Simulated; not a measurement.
Space group Fd-3m:1 (No. 227). a = 7.546 Å, b = 7.546 Å, c = 7.546 Å, α = 90.00°, β = 90.00°, γ = 90.00°
```csv
atom,site,symmetry,x,y,z
Y,8a,-43m,0.5000,0.0000,0.5000
Rh,16d,.-3m,0.1250,0.6250,0.1250
```

Equation of state of this YRh$_{2}$ structure (not necessarily the ground state), with shape and atoms relaxed at each volume where symmetry leaves them free. It has no gap at any of these volumes. Theory: DFT PBE, scalar-relativistic, plane waves, PAW.

Settings: cutoff 420 eV, Γ-centred mesh 8×8×8 on the computed 6-atom cell, Gaussian smearing of 0.10 eV; no spin polarisation.

```tsv
V (Å³/atom)	E − E(largest V) (meV/atom)	P (GPa)
15.757	84.60	26.36
16.294	10.65	18.01
16.831	-37.55	10.97
17.368	-64.01	5.02
17.906	-72.11	0.00
18.443	-64.70	-4.25
18.980	-44.20	-7.83
19.696	0.00	-11.74
```

Problem. Fit a third-order Birch–Murnaghan equation to E(V).

Solution. V0 = 17.90 Å³/atom, B0 = 154 GPa, B0' = 4.6.

Wall time of the runs with 6 atoms in the input, where recorded: PBE single point (7 runs), 6.4 to 11 s each; PBE cell relaxation, 44 s. They ran on one thread (processor not recorded). Each time covers all that its run computed. The program was a development build.
